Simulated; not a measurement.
Runs of the program on CoPd. The structure is trigonal, space group R-3m (No. 166). Conventional cell: a = 2.692 Å, b = 2.692 Å, c = 12.882 Å, α = 90.00°, β = 90.00°, γ = 120.00°. Pd (site symmetry -3m) is surrounded by 6 Co at 2.65 Å and 6 Pd at 2.69 Å. Around Co (site symmetry -3m) lie 6 Pd at 2.65 Å and 6 Co at 2.69 Å. The cell comes from a database or a generator and needn't be the stable form of this composition.

```tsv
task	level	cell	k mesh	cutoff (eV)	points for each segment of the path	mesh quality	gap on the mesh (eV)	pressure (GPa)	moment (μB)	relaxed volume (Å³/atom)
projected density of states	r2SCAN0	as given	7 × 7 × 7	500	-	coarse	none	-	2.09	-
projected density of states	PBE0	as given	7 × 7 × 7	420	-	coarse	none	-	2.09	-
band structure	HSE03	as given	6 × 6 × 6	420	4	coarse	none	-	2.28	-
projected density of states	HSE06	as given	7 × 7 × 7	420	-	coarse	none	-	2.11	-
relaxation of cell and atoms	PBEsol	relaxed	8 × 8 × 8	420	-	not flagged	none	0.0	2.26	(c)
projected density of states	LDA	as given	7 × 7 × 7	420	-	coarse	none	-16.8	1.99	-
projected density of states	PBEsol	as given	7 × 7 × 7	420	-	coarse	none	-10.5	2.03	-
relaxation of cell and atoms	PBEsol+D4	relaxed	11 × 11 × 11	420	-	not flagged	none	0.0	(b)	12.59
single point	r2SCANh	as given	6 × 6 × 6	500	-	coarse	none	-	2.30	-
relaxation of cell and atoms	PBEsol+D3(BJ)+ATM	relaxed	11 × 11 × 11	420	-	not flagged	none	0.0	2.16	12.51
relaxation of cell and atoms	LDA	relaxed	8 × 8 × 8	420	-	not flagged	none	0.0	(a)	12.40
```

Alike in all rows: potentials or basis built-in PAW; spin collinear, ferromagnetic start; smearing fermi-dirac 0.05 eV.

Problem. Fill in the values left out.

Solution. (a) 2.25; (b) 2.17; (c) 12.78.

Caveats: some runs use coarse meshes; the PAW data sets come from PBE, with cores solved anew for the run's functional, which leaves a small shift of forces and pressure; the magnetic or orbital state may not be the lowest (some runs); the density of states is complete only up to the lowest level of the last band computed (some runs); the plane-wave basis is chosen anew once the cell has moved, so the energies of steps on either side of that aren't comparable (some runs); pairwise dispersion overbinds metals, which lowers pressure and volume (some runs).

A k mesh can miss the band edges, and the runs leave out spin-orbit coupling on Pd.

A gap of «none» marks a metal or a gap under the smearing width.

Not every run made on this cell is shown here.

Timing: 11 timed runs behind this (inputs of 2 atoms) took 7.2 s to 11 min of wall time each (median 46 s), on 2 threads of various Arm Neoverse and Intel Xeon processors. Among them: PBEsol cell relaxation, 13 s; LDA cell relaxation, 18 s; PBEsol+D4 cell relaxation, 41 s; r2SCANh single point, 2.5 min; HSE03 band structure, 8 min. Launch command: `dft run input.yaml --threads 2 --pin off --max-ram 5632MiB --backend cpu --events-out ev --progress --plain --runs-dir out`. Each time covers all that its run computed. The hosts were shared with other jobs. The program was a development build.
